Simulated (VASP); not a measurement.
TiIN: single point with PBE

The system is TiIN.

```
N Ti I
1.0
     3.51500    0.00000    0.00000
     0.00000    3.94100    0.00000
     0.00000    0.00000    8.95500
N Ti I
2 2 2
Direct
  0.50000 0.50000 0.97000
  0.00000 0.00000 0.03000
  0.00000 0.50000 0.08000
  0.50000 0.00000 0.92000
  0.50000 0.50000 0.31500
  0.00000 0.00000 0.68500
```

```
Program             : VASP 6.6.1
Task                : single point
Functional          : PBE
Potentials or basis : VASP PAW PBE potentials, release 64 (N, Ti_sv, I)
Cutoff              : 520 eV
k mesh              : 6 × 5 × 3
Occupations         : fermi-dirac, width 0.03 eV
Spin                : collinear spin, zero start
Starting moments    : [0.0, 0.0, 0.0, 0.0, 0.0, 0.0] μB
```

```yaml
Pressure: 4.0 GPa
Largest_force: 0.800 eV/Å
Band_gap_on_the_k_mesh: 0.07 eV, direct
Net_moment: 0.00 μB per cell
Valence_electrons_inside_the_program's_atomic_spheres: N 3.75; Ti 10.31; I 4.36
```

Forces on the atoms (eV/Å):
```
N    0.000  0.000 -0.438
N    0.000  0.000  0.438
Ti   0.000  0.000 -0.688
Ti   0.000  0.000  0.688
I    0.000  0.000  0.800
I    0.000  0.000 -0.800
```

Stress tensor (GPa, compression positive):
```
4.55 0.00 0.00
0.00 1.23 0.00
0.00 0.00 6.16
```

Levels at points of the mesh, in eV from the valence-band top:
Spin up:
```
           k point  band 20  band 21  band 22  band 23  band 24  band 25  band 26  band 27  band 28  band 29
(0.00, 0.00, 0.00)    -1.45    -1.37    -0.76    -0.51     0.00     0.07     1.72     2.06     2.11     2.64
(0.50, 0.00, 0.00)    -2.55    -1.65    -1.65    -0.42    -0.42     1.58     1.58     1.84     1.84     2.36
```
Spin down:
| k point | band 22 | band 23 | band 24 | band 25 | band 26 | band 27 |
| --- | --- | --- | --- | --- | --- | --- |
| (0.00, 0.00, 0.00) | -0.76 | -0.51 | 0.00 | 0.07 | 1.72 | 2.06 |
| (0.50, 0.00, 0.00) | -1.65 | -0.42 | -0.42 | 1.58 | 1.58 | 1.84 |

Run time: 3 min on 1 thread of Intel(R) Xeon(R) 6975P-C (Granite Rapids), with other jobs on the host, peak memory 0.38 GiB.

Caveat: spin-orbit coupling is left out, which moves the levels of the heavy elements; an odd mesh through Γ misses points on the zone boundary, where band edges often lie; this functional lacks dispersion, which binds the layers, so the pressure and a relaxed spacing across them are unreliable. PBE gaps usually lie below the measured ones, often by a third to a half.
